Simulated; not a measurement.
Runs of the program on SrAs2Ru2. It takes space group I4/mmm (No. 139, tetragonal). Conventional cell: a = 4.175 Å, b = 4.175 Å, c = 11.401 Å, α = 90.00°, β = 90.00°, γ = 90.00°. Ru (site symmetry -4m2) has 4 As at 2.42 Å as nearest neighbours. Around Sr (site symmetry 4/mmm) lie 8 As at 3.37 Å and 8 Ru at 3.53 Å. As (site symmetry 4mm) is surrounded by 4 Ru at 2.42 Å. The cell is a database's computed one.

```tsv
task	level	cell	cutoff (eV)	smearing	points for each segment of the path	gap on the mesh (eV)	pressure (GPa)	relaxed volume (Å³/atom)	largest force (eV/Å)
band structure	BLYP	as given	420	fermi-dirac 0.05 eV	14	none	8.5	-	0.72
relaxation of cell and atoms	BLYP	relaxed	420	fermi-dirac 0.05 eV	-	-	0.0	21.46	0.01
single point	PBE	as given	420	gaussian 0.012 eV	-	none	2.2	-	(b)
relaxation of cell and atoms	revPBE	relaxed	420	fermi-dirac 0.05 eV	-	-	0.0	20.55	-
band structure	revPBE	as given	420	fermi-dirac 0.05 eV	14	none	4.1	-	0.45
band structure	r2SCAN	as given	500	fermi-dirac 0.05 eV	14	none	(a)	-	(c)
```

Alike in all rows: potentials or basis built-in PAW; no spin polarisation; k mesh 9 × 9 × 9.

Estimate the missing entries.

(a) -0.3; (b) 0.36; (c) 0.04.

Caveats: the PAW data sets come from PBE, with cores solved anew for the run's functional, which leaves a small shift of forces and pressure (some runs); the plane-wave basis is chosen anew once the cell has moved, so the energies of steps on either side of that aren't comparable (some runs).

A k mesh can miss the band edges, and the runs leave out spin-orbit coupling on As, Ru, Sr.

A gap of «none» marks a metal or a gap under the smearing width.

Wall time of the runs with 5 atoms in the input: PBE single point, 3.9 s; BLYP band structure, 9 s; revPBE band structure, 13 s; r2SCAN band structure, 19 s; BLYP cell relaxation, 21 s; revPBE cell relaxation, 22 s. They ran on 2 threads of Intel Xeon 6975P-C (Granite Rapids). Launch command: `dft run input.yaml --threads 2 --pin off --max-ram 5632MiB --backend cpu --events-out ev --progress --plain --runs-dir out`. Each time covers all that its run computed. The hosts were shared, so the times are rough. The program was a development build.
